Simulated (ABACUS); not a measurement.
Crystal: HfTe2.

```
Hf Te
1.0
     3.99240    0.00000    0.00000
    -1.99620    3.45752    0.00000
     0.00000    0.00000    7.03236
Hf Te
1 2
Direct
  0.00000 0.00000 0.00000
  0.66667 0.33333 0.75270
  0.33333 0.66667 0.24730
```

The cell is a database's computed one.

* Program: ABACUS 3.10.1
* Task: single point
* Functional: PBE
* Potentials or basis: PseudoDojo NC SR 0.4.1 PBE standard
* Cutoff: 1361 eV
* Density cutoff: 5442 eV
* Basis: DZP LCAO (the cutoffs set its grid)
* k mesh: 8 × 8 × 4
* Occupations: fermi-dirac, width 0.05 eV
* Spin: no spin polarisation

On this cell: pressure 1.4 GPa; largest force 0.334 eV/Å; band gap on the k mesh none (metal or under the smearing width).

The same run follows on a disturbed copy (atoms moved at random, drawn with an rms of 0.05 Å):

```xyz
3
Lattice="3.9924 0.0000 0.0000 -1.9962 3.4575 0.0000 0.0000 0.0000 7.0324" Properties=species:S:1:pos:R:3 pbc="T T T"
Hf   -0.0085    0.0185    0.0195
Te    1.9908    1.1833    5.2423
Te   -0.0496    2.3228    1.7454
```

Task: What changes?

Result: The energy (extrapolated to zero smearing) moves by +0.9 meV/atom; pressure 0.4 GPa; largest force 0.516 eV/Å; band gap on the k mesh none (metal or under the smearing width).

Forces on the atoms (eV/Å):
```
Hf  -0.095  0.022 -0.507
Te  -0.068 -0.037  0.183
Te   0.163  0.014  0.324
```

Stress tensor (GPa, compression positive):
```
 0.29 -0.26  0.64
-0.26  0.39  0.14
 0.64  0.14  0.66
```

Caveats: the atomic orbitals were generated for these runs and aren't a published set; the basis of atomic orbitals isn't converged, which shifts pressures, moduli and gaps; this functional lacks dispersion, which binds the layers, so the pressure and a relaxed spacing across them are unreliable (some runs).

Cost: of two timed runs behind this (PBE single point; inputs of 3 atoms), the shorter needed 10 s of wall time and the longer 14 s, on 4 MPI ranks of Intel Xeon 6975P-C (Granite Rapids). Launch command: `OMP_NUM_THREADS=1 mpirun -np 4 abacus > log`. The hosts were shared with other jobs, which can slow a run.
